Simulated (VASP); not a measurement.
# CaF2: single point with PBE0(alpha)

CaF2:

```xyz
3
Lattice="3.7496 0.0000 0.0000 0.0000 3.7496 0.0000 0.0000 0.0000 3.0229" Properties=species:S:1:pos:R:3 pbc="T T T"
Ca    0.0000    0.0000    1.5114
F     1.8748    0.0000    0.0000
F     0.0000    1.8748    0.0000
```

The cell comes from a database or a generator and needn't be the stable form of this composition.

| Quantity | Value |
| --- | --- |
| Program | VASP 6.6.1 |
| Task | single point |
| Functional | PBE0(alpha) |
| Potentials or basis | VASP PAW PBE potentials, release 64 (Ca_sv, F) |
| Cutoff | 520 eV |
| k mesh | 4 × 4 × 5 |
| Occupations | fermi-dirac, width 0.05 eV |
| Spin | no spin polarisation |

```json
{"Pressure": "-1.1 GPa", "Band gap on the k mesh": "7.01 eV, indirect (least direct gap 7.59 eV)"}
```

Levels at points of the mesh, in eV from the valence-band top:
```tsv
k point	band 9	band 10	band 11	band 12	band 13	band 14	band 15	band 16
(0.00, 0.00, 0.00)	-1.42	-1.03	-0.57	-0.57	7.01	8.23	9.63	10.38
(0.50, 0.00, 0.00)	-1.58	-1.58	-1.42	-1.21	8.27	9.81	10.36	11.03
(0.50, 0.50, 0.00)	-1.55	-1.55	-1.05	-0.07	9.18	9.67	12.09	12.27
```

It took 4.8 min on 1 thread of Intel(R) Xeon(R) 6975P-C (Granite Rapids) (shared host), peak memory 0.16 GiB.

Caveat: the PAW data sets were made with another functional, which shifts forces and pressure a little; an odd mesh through Γ misses points on the zone boundary, where band edges often lie.
